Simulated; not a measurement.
AlGaN₂: the gap under strain

AlGaN₂, P3m1, a = 3.143 Å, c = 5.093 Å. The structure is a Materials Project entry; whether it is the stable form wasn't checked. The program: r2SCAN, PAW, 500 eV, Γ-centred 12×12×6 mesh on 4 atoms, Gaussian smearing 0.02 eV; no spin polarisation. Series: strain along c alone, the other axes held, atoms relaxed; x is the strain in per cent. The gap is sought over the whole zone.

| x (%) | gap y (eV) |
| --- | --- |
| -6.0 | 3.679 |
| -4.0 | ? |
| -2.0 | 3.583 |
| 0.0 | 3.395 |
| 2.0 | 3.161 |
| 4.0 | 2.919 |
| 6.0 | 2.670 |

Task: Fit y = E0 + c1 x + c2 x² to the other rows, give the deformation potential for this strain, and predict the missing gap.

Result: Least squares on the rows shown. y = 3.3912 − 0.087429 x − 0.0061518 x². The deformation potential is 100 c1 = -8.74 eV per unit strain. The two rows next to zero alone give -10.54 eV per unit strain, the better figure for small strains. With a term in x³ added, the coefficient of x becomes -0.1062, 21 % more, which shows how far this figure hangs on the form. At x = -4.0 the fit asked for gives 3.642 eV. The run gave 3.642 eV, the same to the digits shown. Note that the valence top alone changes its slope among the fitted rows, as when another band takes over that edge.

Semilocal functionals give gaps under the measured ones; changes of the gap mostly carry over better.

Time and hardware: 14 of the runs behind this (inputs of 4 atoms) needed 16 s to 3.1 min of wall time each (median 38 s), on one thread of Arm Neoverse V1 or Intel Xeon at 2.5 GHz (Skylake/Cascade Lake). Of these: r2SCAN single point, 16 s; r2SCAN relaxation (6 runs), 1.8 to 3.1 min each. The times give a sense of scale, and aren't a controlled comparison. The hosts were shared with other jobs. The program was a development build.
